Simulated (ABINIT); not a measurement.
# TiSe (P6_3/mmc) in ABINIT: notebook, part 2 of 2

ABINIT 10.8.3 (patched build).

### Step 3. Single point, PBE

Input file run.abi:

```
# Pseudopotentials
pp_dirpath "./"
pseudos "Se_ONCV_PBE-1.2.upf, Ti_ONCV_PBE-1.2.upf"

# Structure
acell 3*1.0 Angstrom
rprim
     3.5590000000     0.0000000000     0.0000000000
    -1.7795000000     3.0821844121     0.0000000000
     0.0000000000     0.0000000000     6.2200000000
ntypat 2
znucl 34 22
natom 4
typat 1 1 2 2
xred
     0.6666666667     0.3333333333     0.7500000000
     0.3333333333     0.6666666667     0.2500000000
     0.0000000000     0.0000000000     0.5000000000
     0.0000000000     0.0000000000     0.0000000000

# Plane-wave basis
ecut 26.0

# k points
kptopt 1
ngkpt 9 9 5
nshiftk 1
shiftk 0.0 0.0 0.0

# Exchange and correlation
ixc 11

# Bands and occupations
nband 22
occopt 3
tsmear 0.05 eV

# SCF cycle
nstep 100
tolvrs 1.0e-10

# Output
iomode 3
prtwf 0
prtden 0
prteig 0
prtebands 0
enunit 2
```

Potentials or basis: SG15 NC PBE v1.2.

Launch:

```console
$ abinit run.abi > log 2>&1
```

run.abo:

```text
.Version 10.8.3 of ABINIT
 Symmetries : space group P6_3/m m c (#194); Bravais hP (primitive hexag.)
================================================================================
 Values of the parameters that define the memory need of the present run
     intxc =       0    ionmov =       0      iscf =       7    lmnmax =       6
     lnmax =       6     mgfft =      54  mpssoang =       3    mqgrid =    3001
     natom =       4  nloc_mem =       1    nspden =       1   nspinor =       1
    nsppol =       1      nsym =      24    n1xccc =       0    ntypat =       2
    occopt =       3   xclevel =       2
       mpw =        2961          nfft =       55296          nkpt =          36
================================================================================
================================================================================

--------------------------------------------------------------------------------
------------- Echo of variables that govern the present computation ------------
--------------------------------------------------------------------------------
 -outvars: echo values of preprocessed input variables --------
            acell      1.8897261259E+00  1.8897261259E+00  1.8897261259E+00 Bohr
              amu      7.89600000E+01  4.78800000E+01
             ecut      2.60000000E+01 Hartree
           enunit           2
              ixc          11
         kptrlatt        9    0    0      0    9    0      0    0    5
          kptrlen      5.87704825E+01
            natom           4
            nband          22
            ngfft          32      32      54
             nkpt          36
            nstep         100
             nsym          24
           ntypat           2
           occopt           3
           prtden           0
        prtebands           0
           prteig           0
            prtwf           0
            rprim      3.5590000000E+00  0.0000000000E+00  0.0000000000E+00
                      -1.7795000000E+00  3.0821844121E+00  0.0000000000E+00
                       0.0000000000E+00  0.0000000000E+00  6.2200000000E+00
          spgroup         194
           tolvrs      1.00000000E-10
           tsmear      1.83746611E-03 Hartree
            typat      1  1  2  2
           xangst      1.7795000000E+00  1.0273948040E+00  4.6650000000E+00
                      -6.9313288040E-17  2.0547896081E+00  1.5550000000E+00
                       3.2927364539E-17  5.7031868341E-17  3.1100000000E+00
                       3.2927364539E-17  5.7031868341E-17  0.0000000000E+00
            xcart      3.3627676411E+00  1.9414948028E+00  8.8155723774E+00
                      -1.3098313128E-16  3.8829896056E+00  2.9385241258E+00
                       6.2223701026E-17  1.0777461161E-16  5.8770482516E+00
[... 174 lines left out ...]
   2.00000    1.99979    1.99979    1.99966    1.99966    0.00000
 prteigrs : prtvol=0 or 1, do not print more k-points.

 Fermi (or HOMO) energy (eV) =   9.99443   Average Vxc (eV)= -11.12939
 Eigenvalues (   eV  ) for nkpt=  36  k points:
 kpt#   1, nband= 22, wtk=  0.00247, kpt=  0.0000  0.0000  0.0000 (reduced coord)
 -47.43291  -47.41247  -23.80636  -23.72624  -23.72624  -23.70219  -23.70219  -23.57369
  -5.87583   -4.47891    2.35899    5.77725    5.77725    7.66343    8.10529    8.31508
   8.31508    9.53635    9.53635    9.56021    9.56021   11.16309
 prteigrs : prtvol=0 or 1, do not print more k-points.

--- !EnergyTerms
iteration_state     : {dtset: 1, }
comment             : Components of total free energy in Hartree
kinetic             :  5.08536788458078E+01
hartree             :  2.94058411236218E+01
xc                  : -1.86909804810761E+01
Ewald energy        : -1.00320147224585E+02
psp_core            :  4.17346515811004E+00
local_psp           : -9.23396221968521E+01
non_local_psp       : -7.52797905278448E+00
internal            : -1.34445743827758E+02
'-kT*entropy'       : -1.26371678678683E-03
total_energy        : -1.34447007544545E+02
total_energy_eV     : -3.65848945191094E+03
band_energy         : -1.45321381046256E+01
...

 Cartesian components of stress tensor (hartree/bohr^3)
  sigma(1 1)= -4.12723757E-05  sigma(3 2)=  0.00000000E+00
  sigma(2 2)= -4.12723759E-05  sigma(3 1)=  0.00000000E+00
  sigma(3 3)= -3.83517585E-04  sigma(2 1)=  0.00000000E+00

-Cartesian components of stress tensor (GPa)         [Pressure=  4.5707E+00 GPa]
- sigma(1 1)= -1.21427522E+00  sigma(3 2)=  0.00000000E+00
- sigma(2 2)= -1.21427522E+00  sigma(3 1)=  0.00000000E+00
- sigma(3 3)= -1.12834769E+01  sigma(2 1)=  0.00000000E+00

== END DATASET(S) ==============================================================
================================================================================

 -outvars: echo values of variables after computation  --------
            acell      1.8897261259E+00  1.8897261259E+00  1.8897261259E+00 Bohr
           etotal     -1.3444700754E+02
            fcart      1.0009036866E-28 -3.4672320771E-29 -0.0000000000E+00
                      -1.4012651612E-28  1.1557440257E-29 -0.0000000000E+00
                       2.0018073731E-29  1.1557440257E-29 -0.0000000000E+00
                       2.0018073731E-29  1.1557440257E-29 -0.0000000000E+00
            rprim      3.5590000000E+00  0.0000000000E+00  0.0000000000E+00
                      -1.7795000000E+00  3.0821844121E+00  0.0000000000E+00
                       0.0000000000E+00  0.0000000000E+00  6.2200000000E+00
           strten     -4.1272375700E-05 -4.1272375882E-05 -3.8351758481E-04
                       0.0000000000E+00  0.0000000000E+00  0.0000000000E+00
           xangst      1.7795000000E+00  1.0273948040E+00  4.6650000000E+00
                      -6.9313288040E-17  2.0547896081E+00  1.5550000000E+00
                       3.2927364539E-17  5.7031868341E-17  3.1100000000E+00
                       3.2927364539E-17  5.7031868341E-17  0.0000000000E+00
             xred      6.6666666667E-01  3.3333333333E-01  7.5000000000E-01
                       3.3333333333E-01  6.6666666667E-01  2.5000000000E-01
                       1.8503717077E-17  1.8503717077E-17  5.0000000000E-01
                       1.8503717077E-17  1.8503717077E-17  0.0000000000E+00
 Calculation completed.
```

Hardware: 1 thread of Arm Neoverse V1, shared host.

What came out:

```
Free energy                                           : -3658.4895 eV
Pressure                                              : 4.6 GPa
Band gap on the k mesh                                : none (metal or under the smearing width)
Valence electrons inside the program's atomic spheres : Se 3.36; Ti 9.58
```

### Step 4. Single point, PBE

run.abi, as its differences from that of step 3:

```diff
@@ -2,3 +2,3 @@
 pp_dirpath "./"
-pseudos "Se_ONCV_PBE-1.2.upf, Ti_ONCV_PBE-1.2.upf"
+pseudos "Se.upf, Ti.upf"
 
@@ -21,3 +21,3 @@
 # Plane-wave basis
-ecut 26.0
+ecut 43.0
 
@@ -33,3 +33,3 @@
 # Bands and occupations
-nband 22
+nband 34
 occopt 3
```

Potentials or basis: unnamed-code NC PBE.

Launch:

```console
$ abinit run.abi > log 2>&1
```

run.abo:

```text
[... set-up lines left out ...]
 ETOT  1  -360.20290666978    -3.602E+02 1.789E+00 5.250E+02
 ETOT  2  -360.78434085573    -5.814E-01 1.293E-01 4.011E+03
 ETOT  3  -361.52369566358    -7.394E-01 3.537E-02 2.173E+02
 ETOT  4  -361.56249532391    -3.880E-02 3.313E-02 3.296E+01
 ETOT  5  -361.56930956578    -6.814E-03 1.189E-02 1.651E-01
 ETOT  6  -361.56969828373    -3.887E-04 8.453E-03 2.158E-01
 ETOT  7  -361.56989057980    -1.923E-04 4.102E-03 1.244E-03
 ETOT  8  -361.56995030246    -5.972E-05 4.652E-03 2.171E-04
 ETOT  9  -361.56997421647    -2.391E-05 2.909E-03 4.179E-04
 ETOT 10  -361.56998433872    -1.012E-05 3.797E-03 1.631E-05
[... 9 lines left out ...]
 ETOT 20  -361.56999155488    -2.296E-09 9.952E-04 2.720E-07
 ETOT 21  -361.56999155590    -1.018E-09 4.215E-04 7.824E-08
 ETOT 22  -361.56999155637    -4.704E-10 6.779E-04 9.584E-08
 ETOT 23  -361.56999155655    -1.775E-10 4.185E-04 2.371E-07
 ETOT 24  -361.56999155668    -1.274E-10 5.119E-04 1.390E-07
 ETOT 25  -361.56999155674    -6.764E-11 2.967E-04 7.248E-08
 ETOT 26  -361.56999155677    -2.649E-11 3.682E-04 1.085E-07
 ETOT 27  -361.56999155677    -2.558E-12 2.270E-04 6.913E-08
 ETOT 28  -361.56999155680    -2.325E-11 3.523E-04 1.837E-09
 ETOT 29  -361.56999155681    -1.376E-11 2.224E-04 8.964E-11

 At SCF step   29       vres2   =  8.96E-11 < tolvrs=  1.00E-10 =>converged.

 Cartesian components of stress tensor (hartree/bohr^3)
  sigma(1 1)= -3.97165410E-05  sigma(3 2)=  0.00000000E+00
  sigma(2 2)= -3.97165414E-05  sigma(3 1)=  0.00000000E+00
  sigma(3 3)= -3.80983737E-04  sigma(2 1)=  0.00000000E+00

--- !ResultsGS
iteration_state: {dtset: 1, }
comment   : Summary of ground state results
lattice_vectors:
- [  6.7255353,   0.0000000,   0.0000000, ]
- [ -3.3627676,   5.8244844,   0.0000000, ]
- [  0.0000000,   0.0000000,  11.7540965, ]
lattice_lengths: [   6.72554,    6.72554,   11.75410, ]
lattice_angles: [ 90.000,  90.000, 120.000, ] # degrees, (23, 13, 12)
lattice_volume:   4.6044058E+02
convergence: {deltae: -1.376E-11, res2:  8.964E-11, residm:  2.224E-04, diffor: null, }
etotal    :  -3.61569992E+02
entropy   :   0.00000000E+00
fermie    :   3.93972349E-01
cartesian_stress_tensor: # hartree/bohr^3
- [ -3.97165410E-05,   0.00000000E+00,   0.00000000E+00, ]
[... 61 lines left out ...]
 Eigenvalues (hartree) for nkpt=  36  k points:
 kpt#   1, nband= 34, wtk=  0.00247, kpt=  0.0000  0.0000  0.0000 (reduced coord)
  -1.71536   -1.71460   -1.40745   -1.40745   -1.40743   -1.40743   -1.40701   -1.40699
  -1.40677   -1.40677   -1.40676   -1.40676   -0.84777   -0.84469   -0.84469   -0.84380
  -0.84380   -0.83919   -0.18950   -0.13814    0.11291    0.23850    0.23850    0.30747
   0.32437    0.33144    0.33144    0.37714    0.37714    0.37821    0.37821    0.43693
   0.43693    0.47969
      occupation numbers for kpt#   1
   2.00000    2.00000    2.00000    2.00000    2.00000    2.00000    2.00000    2.00000
   2.00000    2.00000    2.00000    2.00000    2.00000    2.00000    2.00000    2.00000
   2.00000    2.00000    2.00000    2.00000    2.00000    2.00000    2.00000    2.00000
   2.00000    2.00000    2.00000    1.99979    1.99979    1.99962    1.99962    0.00000
   0.00000    0.00000
 prteigrs : prtvol=0 or 1, do not print more k-points.

 Fermi (or HOMO) energy (eV) =  10.72053   Average Vxc (eV)= -11.87581
 Eigenvalues (   eV  ) for nkpt=  36  k points:
 kpt#   1, nband= 34, wtk=  0.00247, kpt=  0.0000  0.0000  0.0000 (reduced coord)
 -46.67722  -46.65673  -38.29862  -38.29862  -38.29824  -38.29824  -38.28663  -38.28619
 -38.28010  -38.28010  -38.27984  -38.27984  -23.06900  -22.98526  -22.98526  -22.96105
 -22.96105  -22.83561   -5.15652   -3.75900    3.07235    6.48998    6.48998    8.36668
   8.82652    9.01896    9.01896   10.26243   10.26243   10.29169   10.29169   11.88947
  11.88947   13.05291
 prteigrs : prtvol=0 or 1, do not print more k-points.

--- !EnergyTerms
iteration_state     : {dtset: 1, }
comment             : Components of total free energy in Hartree
kinetic             :  2.05400327225755E+02
hartree             :  8.56908082296476E+01
xc                  : -6.61638296482026E+01
Ewald energy        : -2.30980890405354E+02
psp_core            :  9.10211284792421E+00
local_psp           : -2.72828015289102E+02
non_local_psp       : -9.17892432628710E+01
internal            : -3.61568730302202E+02
'-kT*entropy'       : -1.26125460882407E-03
total_energy        : -3.61569991556811E+02
total_energy_eV     : -9.83882069520847E+03
band_energy         : -4.17099678140960E+01
...

 Cartesian components of stress tensor (hartree/bohr^3)
  sigma(1 1)= -3.97165410E-05  sigma(3 2)=  0.00000000E+00
  sigma(2 2)= -3.97165414E-05  sigma(3 1)=  0.00000000E+00
  sigma(3 3)= -3.80983737E-04  sigma(2 1)=  0.00000000E+00

-Cartesian components of stress tensor (GPa)         [Pressure=  4.5153E+00 GPa]
- sigma(1 1)= -1.16850098E+00  sigma(3 2)=  0.00000000E+00
- sigma(2 2)= -1.16850099E+00  sigma(3 1)=  0.00000000E+00
- sigma(3 3)= -1.12089285E+01  sigma(2 1)=  0.00000000E+00

== END DATASET(S) ==============================================================
================================================================================

 -outvars: echo values of variables after computation  --------
            acell      1.8897261259E+00  1.8897261259E+00  1.8897261259E+00 Bohr
           etotal     -3.6156999156E+02
            fcart      2.4021688477E-28 -2.3114880514E-28 -0.0000000000E+00
                      -8.0072294924E-29  3.2360832720E-28 -0.0000000000E+00
                      -8.0072294924E-29 -4.6229761029E-29 -0.0000000000E+00
                      -8.0072294924E-29 -4.6229761029E-29 -0.0000000000E+00
            rprim      3.5590000000E+00  0.0000000000E+00  0.0000000000E+00
                      -1.7795000000E+00  3.0821844121E+00  0.0000000000E+00
                       0.0000000000E+00  0.0000000000E+00  6.2200000000E+00
           strten     -3.9716540979E-05 -3.9716541378E-05 -3.8098373732E-04
                       0.0000000000E+00  0.0000000000E+00  0.0000000000E+00
           xangst      1.7795000000E+00  1.0273948040E+00  4.6650000000E+00
                      -6.9313288040E-17  2.0547896081E+00  1.5550000000E+00
                       3.2927364539E-17  5.7031868341E-17  3.1100000000E+00
                       3.2927364539E-17  5.7031868341E-17  0.0000000000E+00
             xred      6.6666666667E-01  3.3333333333E-01  7.5000000000E-01
                       3.3333333333E-01  6.6666666667E-01  2.5000000000E-01
                       1.8503717077E-17  1.8503717077E-17  5.0000000000E-01
                       1.8503717077E-17  1.8503717077E-17  0.0000000000E+00
 Calculation completed.
```

Hardware: 1 thread of Arm Neoverse V1, shared host.

Results:

```yaml
Free_energy: -9838.8207 eV
Pressure: 4.5 GPa
Band_gap_on_the_k_mesh: none (metal or under the smearing width)
Valence_electrons_inside_the_program's_atomic_spheres: Se 13.33; Ti 9.58
```

### Step 5. Summary

| potentials or basis | cutoff (eV) | gap on the mesh (eV) | pressure (GPa) |
| --- | --- | --- | --- |
| PseudoDojo NC SR PBE v0.5 standard | 1170 | none | 4.6 |
| SG15 NC PBE v1.2 | 707 | none | 4.6 |
| unnamed-code NC PBE | 1170 | none | 4.5 |

Alike in all rows: task single point; level PBE; no spin polarisation; cell as given; k mesh 9 × 9 × 5; smearing fermi-dirac 0.05 eV.

Absolute energies hang on the potentials; compare differences alone.
